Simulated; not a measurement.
# Ga2AsP: the cost of one run

Computed with an electronic-structure code (DFT PBE, scalar-relativistic, plane waves, PAW, unless a step's input says otherwise).

2 further runs of the same task are left out: 2 set aside as unsound or not needed.

## (1) The structure to begin with

It takes space group R3m (No. 160, trigonal). The conventional cell has a = 3.976 Å, b = 3.976 Å, c = 19.492 Å, α = 90.00°, β = 90.00°, γ = 120.00°. Ga (site symmetry 3m) has 3 P at 2.42 Å and 1 As at 2.48 Å as nearest neighbours. Ga (site symmetry 3m) is surrounded by 1 P at 2.39 Å and 3 As at 2.45 Å. Around P (site symmetry 3m) lie 4 Ga at 2.39 to 2.42 Å. As (site symmetry 3m) is surrounded by 4 Ga at 2.45 to 2.48 Å.

Coordinates:

```cif
data_structure
_symmetry_space_group_name_H-M 'R3m:H'
_symmetry_Int_Tables_number 160
_cell_length_a 3.9764
_cell_length_b 3.9764
_cell_length_c 19.4921
_cell_angle_alpha 90.000
_cell_angle_beta 90.000
_cell_angle_gamma 120.000
_cell_volume 266.91
loop_
_atom_site_label
_atom_site_type_symbol
_atom_site_symmetry_multiplicity
_atom_site_Wyckoff_symbol
_atom_site_fract_x
_atom_site_fract_y
_atom_site_fract_z
_atom_site_occupancy
Ga1 Ga 3 a 0.00000 0.00000 0.00254 1
Ga2 Ga 3 a 0.33333 0.66667 0.16404 1
P1 P 3 a 0.33333 0.66667 0.04161 1
As1 As 3 a 0.66667 0.33333 0.20848 1
```

It goes back to an entry of the Materials Project, which need not be the stable form.

This cell was relaxed beforehand with the same method: volume 22.24 Å³/atom, gap on the mesh 0.73 eV.

## (2) Static run: bands, density of states and charges

The input, input.yaml:

```yaml
crystal:
  lattice:
    - [1.9881860892, 1.1478797738, 6.4973822958]
    - [-1.9881860892, 1.1478797738, 6.4973822958]
    - [0.0, -2.2957595476, 6.4973822958]
  atoms:
    - { symbol: Ga, position: [0.9974622476, 0.9974622476, 0.9974622476] }
    - { symbol: Ga, position: [0.5026286533, 0.5026286533, 0.5026286533] }
    - { symbol: P, position: [0.6250516901, 0.6250516901, 0.6250516901] }
    - { symbol: As, position: [0.124857399, 0.124857399, 0.124857399] }
basis:
  ecutwfc: 420
kpoints:
  mp_grid: { grid: [9, 9, 9] }
  band_path:
    path:
      - [[0.0, 0.0, 0.0], [-0.5, -0.5, -0.5], [-0.5, -0.1874744, -0.8125256]]
      - [[-0.1874744, 0.1874744, -0.5], [0.0, 0.0, -0.5], [0.0, 0.0, 0.0], [0.0, 0.3437372, -0.3437372]]
      - [[-0.3437372, 0.0, -0.6562628], [-0.5, 0.0, -0.5], [0.0, 0.0, 0.0]]
    npoints: 14
hamiltonian:
  xc: pbe
scf:
  occupations: { method: gaussian, width: 0.02 }
  n_extra_bands: 10
output:
  forces: true
  stress: true
  eigenvalues: true
  populations: true
  dos: { projected: true, de: 0.02, nscf_kmesh: { grid: [14, 14, 14] } }
  bader: true
  write_density: true
  write_potential: true
  elf: true
  volumetric_format: npy
```

On the command line:

```sh
$ dft run input.yaml --threads 1 --pin off --max-ram 2560MiB --backend cpu --events-out ev --progress --plain --runs-dir out
```

What time and memory should one allow on 1 thread of Arm Neoverse V1, shared host?

About 2.7 min, with a peak of 0.7 GiB.
